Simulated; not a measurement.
# As (P-1): notebook

Aim: see how the results for As move with the level of theory and the settings. Levels: HSE06 form with a typed share of exact exchange, PBE0. Tasks: single point, relaxation of cell and atoms.

Everything below comes from runs of the program. Logs are shortened: lines on timing, memory, paths and dates and some standing lists are left out, and cuts for length are marked.

## 1. The cell of the first run

The typed cell holds 1 atom: a = 2.999 Å, b = 2.598 Å, c = 2.582 Å, α = 78.73°, β = 76.84°, γ = 93.49°.

## 2. Single point, HSE06 form with a typed share of exact exchange (cell sheared at random, sigma 0.1, atoms nudged by 0.01 Å)

input reads:

```
crystal:
  lattice:
    - [2.9794804, -0.10061659, 0.32377096]
    - [-0.10061659, 2.58301288, 0.26188432]
    - [0.32377096, 0.26188432, 2.54855196]
  atoms:
    - { symbol: As, position: [0.5, 0.5, 0.5] }
hamiltonian:
  xc: { exchange: pbe, correlation: pbe, exx: { coeff: 0.4, omega: 0.2 } }
  pseudopotentials: { kind: paw }
kpoints:
  mp_grid: { grid: [5, 5, 6] }
scf:
  occupations: { method: fermi_dirac, width: 0.05 }
output:
  forces: true
  stress: true
  eigenvalues: true
  write_density: true
  write_potential: true
  elf: true
  volumetric_format: npy
```

Potentials or basis: built-in PAW.

Output:

```text
Warning: output.stress: scf.convergence.dr2_threshold = 1e-7 eV (the SCF's general default) is looser than the 1e-10 eV advised for a printed stress (1e-10 eV for each atom of the cell: 1). What an SCF threshold leaves in a stress goes as its square root, and in the free energy as the threshold itself, and one threshold admits the most on a small cell: of the crystals measured, under no hybrid functional and no lock of the moments, on runs that ended without the residual-converged pass, on stresses that held no estimate of that error, the worst erred by over 100 MPa in a component at 1e-7 eV an atom and by under 5 at 1e-10. Set scf.convergence.dr2_threshold to 1e-10 eV or tighter. The threshold is an SCF's pass mark: one that does not reach it within its budget of iterations ends unconverged, or closes short of it on a stop that the run arms, and scf.convergence.dr2_threshold's page says what that costs each kind of run
Warning: output.stress: scf.exx.energy_threshold = 1e-6 eV is looser than the 1e-8 eV advised for a stress under a hybrid functional (1e-8 eV for each atom of the cell: 1). Every SCF of the exchange loop can meet its threshold on dr2 while the loop round them stops early: no threshold on dr2 bounds what that leaves in the stress. Set scf.exx.energy_threshold to 1e-8 eV or tighter. The threshold is the loop's pass mark: a loop that does not reach it within its budget of cycles ends unconverged, and scf.exx.energy_threshold's page has the law
GPUs: using 1 of 1 available (devices: 1).
Engine: dft, x86_64-unknown-linux-gnu
Pseudopotentials: kind: paw
Pseudopotential: As, paw, valence charge 15, recommended cutoff 420 eV (normal), As.paw
Functional definition: unnamed
  parameter a_1 = 0.4
  parameter omega_1 = 0.2/angstrom
  exchange = pbe_x + (-a_1)*pbe_x_sr(omega_1) + a_1*exact_x_sr(omega_1)
  correlation = pbe_c
device memory: the entry about to start is reckoned to put 0.6 GiB on a device that reports 61.0 GiB free (of which the cap on the GPU budget leaves the run 18.0 GiB)
GPU FFT provider: cuFFT
GPU libraries: cuBLAS 13.8.2, cuFFT 12.4.0, cuSOLVER 12.3.4
Crystal: 1 atoms, lattice volume = 19.096 Å³
Basis set: ecut = 420 eV, 375 PW (Γ), exchange–correlation on 48×36×36 points (8 copies of the dense FFT grid, shifted against one another)
Bands: 12, of which v1, the nominal top of the filled ones, is band 8 counted from 1 (7 counted from 0)
Symmetry: 2 space group operations
Space group: P-1 (ITA 2), of the structure as read, at distance tolerance 2.7e-5 Å
k-points: 76 of 150
Non-local potential: As, projectors of the file, l = 0: 2, l = 1: 2, l = 2: 3, l = 3: 1
PAW form: soft (Blöchl's): semilocal exchange-correlation on the pseudo side does not see the compensation charge
PAW frozen core: As, regenerated for the run's functional, and the local potential with it (the file was generated under x = pbe(κ = 0.804, μ = 0.2195149727645171), c = pbe(β = 0.06672455060314922))
PAW one-centre angular grid: As, 590 points (default); XC on 64 Gauss nodes
Initial density: superposition of atomic densities (neutral atoms: chi_scale 0, normalization atom), corrected by the library's trained network
Initial wavefunctions: pseudopotential atomic-orbital guess
GPU buffer pool allocated for 7776 grid points (all kernels)
GPU transforms: local potential and band sums: pruned to the plane-wave sphere, on 24×18×18
Functional: x = pbe(κ = 0.804, μ = 0.2195149727645171), c = pbe(β = 0.06672455060314922), warm-up for x = pbe(κ = 0.804, μ = 0.2195149727645171) + 0.4 (exact − pbe) at short range (hse, ω = 0.2 Å⁻¹), c = pbe(β = 0.06672455060314922)
SCF iter   1: F=—  HF=-4855.751204 eV  |F-HF|=—  |Δ(HF+E_count)|=         —  Δρ=1.91e-3  dr2=5.99e-4  ethr=1.77e-3  ⟨swp⟩=7.3  Hψ=3940  notcnv=0
preconditioner: auto → none  [insulator: Δε(μ)=0.126 eV  Ē_g=15.312 eV  σ=0.050 eV  W_gap=0.55  n_scr=6 (ndim 8)  ℏωp=19.0 eV  f_vac=0.000  D(μ)=0.35/eV (n_scr^D=0)]
SCF iter   2: F=—  HF=-4855.751040 eV  |F-HF|=—  |Δ(HF+E_count)|=   1.64e-4  Δρ=8.32e-4  dr2=9.31e-5  ethr=3.99e-6  ⟨swp⟩=3.8  Hψ=2362  notcnv=0  defer=7
iter 3 solved again at ethr=4.15e-8 eV; its pass at ethr=6.21e-7 eV (dr2=6.23e-6 eV) is discarded
SCF iter   3: F=—  HF=-4855.751053 eV  |F-HF|=—  |Δ(HF+E_count)|=   1.31e-5  Δρ=2.34e-4  dr2=5.96e-6  ethr=4.15e-8  ⟨swp⟩=3.2  Hψ=3077  notcnv=0
SCF iter   4: F=—  HF=-4855.751057 eV  |F-HF|=—  |Δ(HF+E_count)|=   3.67e-6  Δρ=4.17e-5  dr2=1.48e-7  ethr=3.97e-8  ⟨swp⟩=3.0  Hψ=1629  notcnv=0
SCF iter   5: F=—  HF=-4855.751057 eV  |F-HF|=—  |Δ(HF+E_count)|=   2.20e-7  Δρ=3.18e-6  dr2=8.35e-10  ethr=9.86e-10  ⟨swp⟩=3.3  Hψ=2079  notcnv=0
SCF iter   6: F=-4855.751057 eV  HF=-4855.751057 eV  |F-HF|=2.27e-11  |Δ(HF+E_count)|=  9.52e-10  Δρ=3.07e-7  dr2=7.98e-12  ethr=5.56e-12  ⟨swp⟩=3.4  Hψ=2056  notcnv=0
SCF 1 converged in 6 iterations: F = -4855.751057 eV  dr2 = 7.98e-12
device memory: the entry about to start is reckoned to put 1.3 GiB on a device that reports 54.3 GiB free (of which the cap on the GPU budget leaves the run 18.0 GiB)
GPU FFT provider: cuFFT
GPU libraries: cuBLAS 13.8.2, cuFFT 12.4.0, cuSOLVER 12.3.4
Initial density: handed on by an earlier stage of this run
Initial wavefunctions: those handed on with the density
GPU buffer pool allocated for 7776 grid points (all kernels)
GPU transforms: local potential and band sums: pruned to the plane-wave sphere, on 24×18×18
Functional: x = pbe(κ = 0.804, μ = 0.2195149727645171) + 0.4 (exact − pbe) at short range (hse, ω = 0.2 Å⁻¹), c = pbe(β = 0.06672455060314922)
Exchange kernel: α = 0.4000, screened, ω = 0.2000 Å⁻¹, Wigner–Seitz truncation, v(0) = 1093.7630 eV·Å³, q-mesh 5×5×6, nearest image of the exchange supercell L = 12.99 Å, pair-density grid 15×12×12, without the augmentation charges, whose exchange is taken in its separable form by FFT convolution over the k-point mesh (sized by the pseudopotential files, 20×18×18 at the most), smooth part of the exact exchange by density-matrix convolution in up to 1.02 GiB of GPU memory as planned if the GPU has room (build and FFT work areas not counted)
Frozen-core exchange: fock
iter 1 solved again at ethr=3.87e-5 eV; its pass at ethr=1.00e-1 eV (dr2=5.81e-3 eV) is discarded
SCF iter   1: F=—  HF=-4857.440002 eV  |F-HF|=—  |Δ(HF+E_count)|=         —  Δρ=1.04e-2  dr2=8.63e-3  ethr=3.87e-5  ⟨swp⟩=4.3  Hψ=5182  notcnv=0
preconditioner: auto → none  [insulator: Δε(μ)=0.282 eV  Ē_g=17.736 eV  σ=0.050 eV  W_gap=0.89  n_scr=6 (ndim 8)  ℏωp=19.0 eV  f_vac=0.000  D(μ)=0.15/eV (n_scr^D=0)]
SCF iter   2: F=—  HF=-4857.434759 eV  |F-HF|=—  |Δ(HF+E_count)|=   5.24e-3  Δρ=5.80e-3  dr2=2.98e-3  ethr=3.87e-5  ⟨swp⟩=3.4  Hψ=2770  notcnv=0  defer=1
SCF iter   3: F=—  HF=-4857.433475 eV  |F-HF|=—  |Δ(HF+E_count)|=   1.28e-3  Δρ=1.06e-3  dr2=1.23e-4  ethr=1.95e-5  ⟨swp⟩=3.1  Hψ=1924  notcnv=0  defer=1
SCF iter   4: F=—  HF=-4857.433393 eV  |F-HF|=—  |Δ(HF+E_count)|=   8.15e-5  Δρ=3.42e-4  dr2=6.68e-6  ethr=7.46e-7  ⟨swp⟩=3.1  Hψ=2089  notcnv=0
SCF iter   5: F=-4857.433381 eV  HF=-4857.433381 eV  |F-HF|=1.31e-7  |Δ(HF+E_count)|=   1.20e-5  Δρ=3.04e-5  dr2=1.02e-7  ethr=4.37e-8  ⟨swp⟩=4.1  Hψ=2916  notcnv=0
SCF 2 stopped early in 5 iterations: F = -4857.433381 eV  dr2 = 1.02e-7
hybrid outer 1: dexx = +1.166e-2 eV, tail = 2.14e-4 eV
GPU FFT provider: cuFFT
GPU libraries: cuBLAS 13.8.2, cuFFT 12.4.0, cuSOLVER 12.3.4
GPU buffer pool allocated for 7776 grid points (all kernels)
GPU transforms: local potential and band sums: pruned to the plane-wave sphere, on 24×18×18
Exchange kernel: α = 0.4000, screened, ω = 0.2000 Å⁻¹, Wigner–Seitz truncation, v(0) = 1093.7630 eV·Å³, q-mesh 5×5×6, nearest image of the exchange supercell L = 12.99 Å, pair-density grid 15×12×12, without the augmentation charges, whose exchange is taken in its separable form by FFT convolution over the k-point mesh (sized by the pseudopotential files, 20×18×18 at the most), smooth part of the exact exchange by density-matrix convolution in up to 1.02 GiB of GPU memory as planned if the GPU has room (build and FFT work areas not counted)
Frozen-core exchange: fock
SCF iter   1: F=—  HF=-4857.434117 eV  |F-HF|=—  |Δ(HF+E_count)|=         —  Δρ=1.47e-4  dr2=1.35e-6  ethr=7.14e-6  ⟨swp⟩=2.5  Hψ=1862  notcnv=0
preconditioner: auto → none  [insulator: Δε(μ)=0.281 eV  Ē_g=17.747 eV  σ=0.050 eV  W_gap=0.89  n_scr=6 (ndim 8)  ℏωp=19.0 eV  f_vac=0.000  D(μ)=0.12/eV (n_scr^D=0)]
SCF iter   2: F=—  HF=-4857.434120 eV  |F-HF|=—  |Δ(HF+E_count)|=   3.46e-6  Δρ=8.73e-5  dr2=4.90e-7  ethr=7.70e-9  ⟨swp⟩=4.1  Hψ=2655  notcnv=0  defer=1
SCF iter   3: F=—  HF=-4857.434120 eV  |F-HF|=—  |Δ(HF+E_count)|=   2.17e-7  Δρ=4.71e-5  dr2=1.32e-7  ethr=3.11e-9  ⟨swp⟩=2.2  Hψ=1510  notcnv=0  defer=3
SCF iter   4: F=—  HF=-4857.434120 eV  |F-HF|=—  |Δ(HF+E_count)|=   3.25e-8  Δρ=5.00e-6  dr2=4.36e-9  ethr=8.76e-10  ⟨swp⟩=3.3  Hψ=2204  notcnv=0  defer=1
SCF iter   5: F=-4857.434120 eV  HF=-4857.434120 eV  |F-HF|=2.18e-11  |Δ(HF+E_count)|=   1.20e-8  Δρ=1.05e-6  dr2=9.60e-11  ethr=2.72e-11  ⟨swp⟩=4.2  Hψ=2921  notcnv=0  defer=3
SCF 3 converged in 5 iterations: F = -4857.434120 eV  dr2 = 9.60e-11
  Residual-converged pass: ⟨swp⟩=2.0  Hψ=1174  notcnv=0  max |occ|·‖R‖ = 2.4e-6 eV (tolerance 2.4e-6 eV)  dr2=9.59e-11  dr2_onsite=6.28e-11  max |Δocc| = 3.3e-14
hybrid outer 2: dexx = +1.840e-6 eV, tail = 1.88e-7 eV, Δε = 5.04e-3 eV (about 3.13e-4 eV left of the loop's levels)
GPU FFT provider: cuFFT
GPU libraries: cuBLAS 13.8.2, cuFFT 12.4.0, cuSOLVER 12.3.4
GPU buffer pool allocated for 7776 grid points (all kernels)
GPU transforms: local potential and band sums: pruned to the plane-wave sphere, on 24×18×18
Exchange kernel: α = 0.4000, screened, ω = 0.2000 Å⁻¹, Wigner–Seitz truncation, v(0) = 1093.7630 eV·Å³, q-mesh 5×5×6, nearest image of the exchange supercell L = 12.99 Å, pair-density grid 15×12×12, without the augmentation charges, whose exchange is taken in its separable form by FFT convolution over the k-point mesh (sized by the pseudopotential files, 20×18×18 at the most), smooth part of the exact exchange by density-matrix convolution in up to 1.02 GiB of GPU memory as planned if the GPU has room (build and FFT work areas not counted)
Frozen-core exchange: fock
SCF iter   1: F=—  HF=-4857.434121 eV  |F-HF|=—  |Δ(HF+E_count)|=         —  Δρ=2.76e-6  dr2=7.77e-10  ethr=6.25e-9  ⟨swp⟩=3.6  Hψ=1953  notcnv=0
preconditioner: auto → none  [insulator: Δε(μ)=0.280 eV  Ē_g=17.747 eV  σ=0.050 eV  W_gap=0.89  n_scr=6 (ndim 8)  ℏωp=19.0 eV  f_vac=0.000  D(μ)=0.12/eV (n_scr^D=0)]
SCF iter   2: F=-4857.434121 eV  HF=-4857.434121 eV  |F-HF|=9.46e-11  |Δ(HF+E_count)|=  6.18e-10  Δρ=1.69e-6  dr2=2.37e-10  ethr=4.23e-12  ⟨swp⟩=4.1  Hψ=2598  notcnv=0  defer=1
SCF 4 converged in 2 iterations: F = -4857.434121 eV  dr2 = 2.37e-10
  Residual-converged pass: ⟨swp⟩=1.5  Hψ=961  notcnv=0  max |occ|·‖R‖ = 2.4e-6 eV (tolerance 2.4e-6 eV)  dr2=2.37e-10  dr2_onsite=5.57e-11  max |Δocc| = 3.9e-14
hybrid outer 3: dexx = +1.171e-9 eV, tail = 6.30e-10 eV, Δε = 1.05e-4 eV (about 1.55e-5 eV left of the loop's levels), ΔF = 0.00e0 eV/Å
hybrid SCF converged: 3 outer / 12 inner (+6 warm-up), last move |dexx| = 1.17e-9 eV, tail = 6.30e-10 eV
Stability not checked: this state was not tested for a lower state beside it, because the functional holds exact exchange (a hybrid, or Hartree-Fock), whose exchange loop this test does not read (fock_operator; see scf.lower_state_search)
Free energy (F): -4857.434121 eV
Frozen-core exchange: fock
Harris-Foulkes:  -4857.434121 eV  (|F-HF|=9.46e-11)
Internal energy: -4857.432812 eV  (E = F + TS)
E sigma→0 (E₀):  -4857.433466 eV
Entropy (-TS):   -0.001309 eV (-1.309 meV/atom)
Fermi energy:    12.339438 eV
--- Per-component energies (eV) ---
  E_band       = -278.890966
  E_kinetic    = 101.333699
  E_local      = -1517.683307  (includes V_loc(G=0)·N_el)
  E_nonlocal   = -671.764774
  E_hartree    = 862.371689
  E_xc         = -55.058388
  E_vxc        = -54.600580  (∫ρ·V_xc dr)
  E_exx        = -98.009691  (= α·E_x^exact, valence–valence)
  E_paw        = -1760.156360  (= ΣΔE_a)
  E_vpaw       = 335.100332  (= ΣTr[D̂ρ^β])
  E_aug_tail   = 0.000009  (compensation charges beyond the density's cutoff)
  E_ewald      = -1717.246383
  E_core_change = -1.219308  (= ΣΔE_core)
  E_smearing   = -0.001309  (= −TS)
  E_closure    = 0.000000  (closes the sum)
  Σ components = -4857.434121   (vs F -4857.434121, Δ=0.00e0)
--- Forces (eV/Å), atoms counted from 1 ---
  atom   1  As     0.00000000     0.00000000     0.00000000
  max |Σ_I F_I| component: 0.00e0 eV/Å
--- Stress (GPa, compression-positive) ---
       -8.649092      -1.663665      -2.304765
       -1.663665       5.223605     -10.090925
       -2.304765     -10.090925       7.786793
  P = ⅓ Tr σ = 1.4538 GPa (14.538 kbar)
--- Band table (eV; the first three rows and the last of 76) ---
  k-point 0: bands = ["-30.2983", "-30.2308", "-30.1429", "-30.1390", "-30.1240", "-6.1345", "14.0185", "19.1897", "19.6086", "20.8925", "23.9607", "26.9339"]
  k-point 1: bands = ["-30.2789", "-30.2164", "-30.1514", "-30.1442", "-30.1275", "-5.3792", "13.8684", "14.8509", "19.5464", "20.8334", "25.8530", "27.8996"]
  k-point 2: bands = ["-30.2652", "-30.1760", "-30.1639", "-30.1547", "-30.1248", "-3.1624", "7.5147", "14.8841", "20.1072", "22.0380", "25.4725", "27.2742"]
  k-point 75: bands = ["-30.2416", "-30.1874", "-30.1623", "-30.1572", "-30.1361", "-2.4385", "5.5036", "15.1501", "17.2165", "24.1863", "26.4502", "30.7770"]
```

Wall time 63 s (1 × NVIDIA H100 80GB HBM3 with 2 threads of AMD EPYC 7R13 (Zen 3), shared host); peak memory 1.6 GiB.

What came out:

- Free energy: -4857.4341 eV
- Pressure: 1.5 GPa
- Band gap on the k mesh: none (metal or under the smearing width)

Levels at points of the mesh, in eV from the Fermi level:
| k point | band 4 | band 5 | band 6 | band 7 | band 8 | band 9 | band 10 | band 11 |
| --- | --- | --- | --- | --- | --- | --- | --- | --- |
| (0.00, 0.00, 0.00) | -42.48 | -42.46 | -18.47 | 1.68 | 6.85 | 7.27 | 8.55 | 11.62 |
| (0.00, 0.00, -0.50) | -42.48 | -42.45 | -13.08 | -8.95 | 3.17 | 8.32 | 8.37 | 13.28 |

Caveat: the k mesh is coarse (spacing up to 0.50 Å⁻¹), so the values aren't converged, least of all with exact exchange; the PAW data sets come from PBE, with cores solved anew for the run's functional, which leaves a small shift of forces and pressure; the thresholds are loose for stress.

## 3. Single point, HSE06 form with a typed share of exact exchange (cell sheared at random, sigma 0.1, atoms nudged by 0.01 Å)

input: that of step 2 with these lines changed.

```diff
@@ -8,3 +8,3 @@
 hamiltonian:
-  xc: { exchange: pbe, correlation: pbe, exx: { coeff: 0.4, omega: 0.2 } }
+  xc: { exchange: pbe, correlation: pbe, exx: { coeff: 0.5, omega: 0.2 } }
   pseudopotentials: { kind: paw }
@@ -18,5 +18 @@
   eigenvalues: true
-  write_density: true
-  write_potential: true
-  elf: true
-  volumetric_format: npy
```

Potentials or basis: built-in PAW.

Output:

```text
Warning: output.stress: scf.convergence.dr2_threshold = 1e-7 eV (the SCF's general default) is looser than the 1e-10 eV advised for a printed stress (1e-10 eV for each atom of the cell: 1). What an SCF threshold leaves in a stress goes as its square root, and in the free energy as the threshold itself, and one threshold admits the most on a small cell: of the crystals measured, under no hybrid functional and no lock of the moments, on runs that ended without the residual-converged pass, on stresses that held no estimate of that error, the worst erred by over 100 MPa in a component at 1e-7 eV an atom and by under 5 at 1e-10. Set scf.convergence.dr2_threshold to 1e-10 eV or tighter. The threshold is an SCF's pass mark: one that does not reach it within its budget of iterations ends unconverged, or closes short of it on a stop that the run arms, and scf.convergence.dr2_threshold's page says what that costs each kind of run
Warning: output.stress: scf.exx.energy_threshold = 1e-6 eV is looser than the 1e-8 eV advised for a stress under a hybrid functional (1e-8 eV for each atom of the cell: 1). Every SCF of the exchange loop can meet its threshold on dr2 while the loop round them stops early: no threshold on dr2 bounds what that leaves in the stress. Set scf.exx.energy_threshold to 1e-8 eV or tighter. The threshold is the loop's pass mark: a loop that does not reach it within its budget of cycles ends unconverged, and scf.exx.energy_threshold's page has the law
GPUs: using 1 of 1 available (devices: 1).
Engine: dft, x86_64-unknown-linux-gnu
Pseudopotentials: kind: paw
Pseudopotential: As, paw, valence charge 15, recommended cutoff 420 eV (normal), As.paw
Functional definition: unnamed
  parameter a_1 = 0.5
  parameter omega_1 = 0.2/angstrom
  exchange = pbe_x + (-a_1)*pbe_x_sr(omega_1) + a_1*exact_x_sr(omega_1)
  correlation = pbe_c
device memory: the entry about to start is reckoned to put 0.6 GiB on a device that reports 60.1 GiB free (of which the cap on the GPU budget leaves the run 18.0 GiB)
GPU FFT provider: cuFFT
GPU libraries: cuBLAS 13.8.2, cuFFT 12.4.0, cuSOLVER 12.3.4
Crystal: 1 atoms, lattice volume = 19.096 Å³
Basis set: ecut = 420 eV, 375 PW (Γ), exchange–correlation on 48×36×36 points (8 copies of the dense FFT grid, shifted against one another)
Bands: 12, of which v1, the nominal top of the filled ones, is band 8 counted from 1 (7 counted from 0)
Symmetry: 2 space group operations
[... 75 lines left out ...]
--- Per-component energies (eV) ---
  E_band       = -296.759140
  E_kinetic    = 100.869817
  E_local      = -1517.080681  (includes V_loc(G=0)·N_el)
  E_nonlocal   = -672.037281
  E_hartree    = 862.148042
  E_xc         = -49.023836
  E_vxc        = -48.433875  (∫ρ·V_xc dr)
  E_exx        = -122.609348  (= α·E_x^exact, valence–valence)
  E_paw        = -1741.372392  (= ΣΔE_a)
  E_vpaw       = 360.846464  (= ΣTr[D̂ρ^β])
  E_aug_tail   = 0.000009  (compensation charges beyond the density's cutoff)
  E_ewald      = -1717.246383
  E_core_change = -1.526538  (= ΣΔE_core)
  E_smearing   = -0.001098  (= −TS)
  E_closure    = 0.000000  (closes the sum)
  Σ components = -4857.879687   (vs F -4857.879687, Δ=-9.09e-13)
--- Forces (eV/Å), atoms counted from 1 ---
  atom   1  As     0.00000000     0.00000000     0.00000000
  max |Σ_I F_I| component: 0.00e0 eV/Å
--- Stress (GPa, compression-positive) ---
       -9.855801      -1.658527      -2.561446
       -1.658528       3.760183     -10.544230
       -2.561445     -10.544230       6.424722
  P = ⅓ Tr σ = 0.1097 GPa (1.097 kbar)
--- Band table (eV; the first three rows and the last of 76) ---
  k-point 0: bands = ["-31.9117", "-31.8456", "-31.7553", "-31.7504", "-31.7354", "-6.8879", "14.0937", "19.4700", "19.7548", "21.2281", "24.2159", "27.2775"]
  k-point 1: bands = ["-31.8925", "-31.8310", "-31.7640", "-31.7554", "-31.7391", "-6.1060", "13.9375", "14.9527", "19.8142", "21.0323", "26.1745", "28.2479"]
  k-point 2: bands = ["-31.8790", "-31.7893", "-31.7766", "-31.7673", "-31.7364", "-3.8057", "7.2883", "14.9963", "20.4067", "22.2793", "25.7625", "27.6459"]
  k-point 75: bands = ["-31.8552", "-31.8010", "-31.7745", "-31.7698", "-31.7482", "-3.0403", "5.1438", "15.2399", "17.4318", "24.4650", "26.7845", "31.2124"]
```

Wall time 16 s (1 × NVIDIA H100 80GB HBM3 with 2 threads of AMD EPYC 7R13 (Zen 3), shared host); peak memory 1.6 GiB.

What came out:

- Free energy: -4857.8797 eV
- Pressure: 0.1 GPa
- Band gap on the k mesh: none (metal or under the smearing width)

Stress tensor (GPa, compression positive):
```
 -9.86  -1.66  -2.56
 -1.66   3.76 -10.54
 -2.56 -10.54   6.42
```

Levels at points of the mesh, in eV from the Fermi level:
```tsv
k point	band 5	band 6	band 7	band 8	band 9	band 10
(0.00, 0.00, 0.00)	-44.05	-19.20	1.78	7.16	7.44	8.92
(0.00, 0.00, -0.50)	-44.04	-13.59	-9.36	3.35	8.53	8.74
```

Caveat: the k mesh is coarse (spacing up to 0.50 Å⁻¹), so the values aren't converged, least of all with exact exchange; the PAW data sets come from PBE, with cores solved anew for the run's functional, which leaves a small shift of forces and pressure; the thresholds are loose for stress.

(Part 1 of 2 ends here.)
